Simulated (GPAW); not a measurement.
The system is Zr.

```
Zr
1.0
     3.23200    0.00000    0.00000
    -1.61600    2.79899    0.00000
     0.00000    0.00000    5.14700
Zr
2
Direct
  0.66667 0.33333 0.75000
  0.33333 0.66667 0.25000
```

| Property | Result |
| --- | --- |
| Program | GPAW 26.7.0 |
| Task | relaxation of cell and atoms |
| Functional | RPBE |
| Dispersion | D3(BJ) |
| Potentials or basis | the program's PAW data sets (release 1.2.1) made for this functional |
| Cutoff | 600 eV |
| Basis | pw |
| k mesh | 9 × 9 × 5 |
| Occupations | fermi-dirac, width 0.05 eV |
| Spin | no spin polarisation |

At the start: pressure -28.7 GPa; volume 23.28 Å³/atom.

Q: Where does the relaxation end?

A: Over 7 steps the energy falls by 641.4 meV/atom and the volume is 17.34 Å³/atom (-25.5 %); space group P6_3/mmc (No. 194, to 0.05 Å).

Step by step:
```tsv
step	energy change (eV)	largest force (eV/Å)	pressure (GPa)	volume (Å³)
1	0.0000	0.0000	-28.73	46.56
2	-0.6430	0.0000	-22.74	42.58
3	-1.2501	0.0000	5.39	33.66
4	-1.2742	0.0000	-0.26	34.89
5	-1.2769	0.0000	-0.25	34.87
6	-1.2830	0.0000	-0.21	34.74
7	-1.2829	0.0000	-0.03	34.68
```

Final structure:
```
Zr
1.0
     2.88995    0.00000    0.00000
    -1.44498    2.50277    0.00000
     0.00000    0.00000    4.79525
Zr
2
Cartesian
  1.4450 0.8343 3.5964
  0.0000 1.6685 1.1988
```

Caveat: the real-space grid changes only in steps as the cell moves; the volume moved by over 15 % at a fixed basis, so the end points are rough; the volume moved by -26 % from the deposited cell, more than functionals usually miss; pairwise dispersion overbinds metals, which lowers pressure and volume.

Time and hardware: the RPBE+D3(BJ) cell relaxation behind this (2 atoms in its input) took 2.5 min on one thread of Arm Neoverse V2. The host was shared with other jobs.
